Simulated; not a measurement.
Wanted: the native input for a run.

- Task: single point
- Functional: PBE
- Potentials or basis: all-electron LAPW, scalar-relativistic
- Cutoff: 163 eV (chosen from the basis error)
- Basis error allowed: 0.001 eV/atom
- k mesh: 8 × 8 × 6
- Occupations: gaussian, width 0.026 eV
- Spin: no spin polarisation

The system is NaBi.

```
Bi Na
1.0
     3.40520    0.00000    0.00000
     0.00000    3.40520    0.00000
     0.00000    0.00000    4.86714
Bi Na
1 1
Direct
  0.00000 0.00000 0.00000
  0.50000 0.50000 0.50000
```

The cell is a database's computed one.

One way to write it, as run:

input.yaml

```yaml
crystal:
  lattice:
    - [3.40520362, 0.0, 0.0]
    - [0.0, 3.40520362, 0.0]
    - [0.0, 0.0, 4.86713862]
  atoms:
    - { symbol: Bi, position: [0.0, 0.0, 0.0] }
    - { symbol: Na, position: [0.5, 0.5, 0.5] }
kpoints:
  mp_grid: { grid: [8, 8, 6] }
scf:
  occupations: { method: gaussian, width: 0.026 }
hamiltonian:
  xc: pbe
  pseudopotentials: { kind: all_electron, lapw: { basis_error: 0.001 } }
output:
  forces: true
  stress: true
  eigenvalues: true
```

Potentials or basis: all-electron LAPW, scalar-relativistic.

Launch:

```sh
$ dft run input.yaml --threads 1 --pin off --max-ram 3072MiB --backend cpu --events-out ev --progress --plain --runs-dir out
```

Results of the run:

The pressure is 0.9 GPa. The band gap on the k mesh is none (metal or under the smearing width).

Caveat: spin-orbit coupling is left out, which moves the levels of the heavy elements.

It took 28 s on 1 thread of Intel(R) Xeon(R) Processor @ 2.50GHz (Skylake/Cascade Lake), on a shared host, peak memory 0.38 GiB.
